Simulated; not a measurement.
## TiOs, one cell by several methods

```
Ti Os
1.0
     3.08000    0.00000    0.00000
     0.00000    3.08000    0.00000
     0.00000    0.00000    3.08000
Ti Os
1 1
Direct
  0.50000 0.50000 0.50000
  0.00000 0.00000 0.00000
```

Atoms are numbered in the order listed.

The cell is COD entry 1537945, as deposited and not checked against the literature; nothing was relaxed.

No spin–orbit coupling, which matters for the heavy atoms here.

All numbers are computed: DFT, PBE, PAW with the program's default frozen-core files, scalar-relativistic; DFT, PBE, all-electron PAW with datasets made for the crystal, scalar-relativistic; DFT, PBE, all-electron LAPW, scalar-relativistic.

For PAW: a Γ-centred 13×13×13 k mesh, Fermi–Dirac smearing of 0.03 eV, cutoff 420 eV, no spin polarisation. The crystal-made all-electron datasets (AE datasets) take a cutoff of 460 eV at this cell. LAPW targets a basis error of 0.5 meV/atom. The runs share mesh, smearing and spin set-up. Plane-wave (PAW) pressures include the program's estimate of the Pulay term.

Stress and pressure are positive in compression.

Levels count from the Fermi level.

| quantity | PAW | AE datasets | LAPW |
| --- | --- | --- | --- |
| pressure (GPa) | 3.54 | 3.52 | 3.52 |
| highest filled level at X (eV) | -0.133 | -0.134 | -0.134 |
| lowest empty level at X (eV) | 0.626 | 0.626 | 0.626 |
| highest filled level at M (eV) | -3.195 | -3.194 | -3.194 |
| lowest empty level at M (eV) | 0.877 | 0.877 | 0.877 |

PAW's pressure differs from the LAPW value by +0.02 GPa.

Cost: 3 timed runs behind this (inputs of 2 atoms) took 19 to 47 s of wall time each, on one thread of Intel Xeon Platinum 8488C (Sapphire Rapids). Launch command: `dft run input.yaml --threads 1 --pin off --max-ram 2048MiB --backend cpu --events-out ev --progress --plain --runs-dir out`. The hosts were shared with other jobs. The program was a development build.
